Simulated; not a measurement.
The system is CuO (Tenorite).

```xyz
4
Lattice="2.3418 -1.7113 0.0000 2.3418 1.7113 0.0000 -0.8500 0.0000 5.0579" Properties=species:S:1:pos:R:3 pbc="T T T"
Cu    0.7459   -0.8557    2.5289
Cu    1.1709    0.8557    0.0000
O     1.7043    0.2793    3.7934
O     2.1293   -0.2793    1.2645
```

Base run:

* Program: an electronic-structure code
* Functional: PBE
* Potentials or basis: built-in PAW earlier set
* Cutoff: 930 eV
* Density cutoff: 4650 eV
* k mesh: 10 × 10 × 5
* Occupations: fermi-dirac, width 0.05 eV
* Spin: no spin polarisation

Its results: band gap on the k mesh none (metal or under the smearing width); pressure 5.7 GPa; largest force 0.261 eV/Å.

The run is repeated on the same cell with these changes: functional from PBE to PBEsol. What comes out?

Band gap on the k mesh none (metal or under the smearing width); pressure -2.8 GPa; largest force 0.360 eV/Å.

PBEsol binds more tightly than PBE, so the same cell stands under less pressure.

Caveats: the run has no spin polarisation; semilocal functionals often make such compounds metallic where correlation or magnetic order opens a gap, which also shifts bond lengths; the PAW data sets come from PBE, with cores solved anew for the run's functional, which leaves a small shift of forces and pressure (some runs).

Not every run made on this cell is shown here.

Wall times with 4 atoms in the input: PBEsol single point, 16 s on 2 threads of Arm Neoverse V2; PBE band structure, 68 s on 2 threads of Intel Xeon at 2.5 GHz (Skylake/Cascade Lake). Launch command of the longer: `dft run input.yaml --threads 2 --pin off --max-ram 5120MiB --backend cpu --events-out ev --progress --plain --runs-dir out`. This isn't a like-for-like benchmark. The hosts were shared, and the program was a development build.
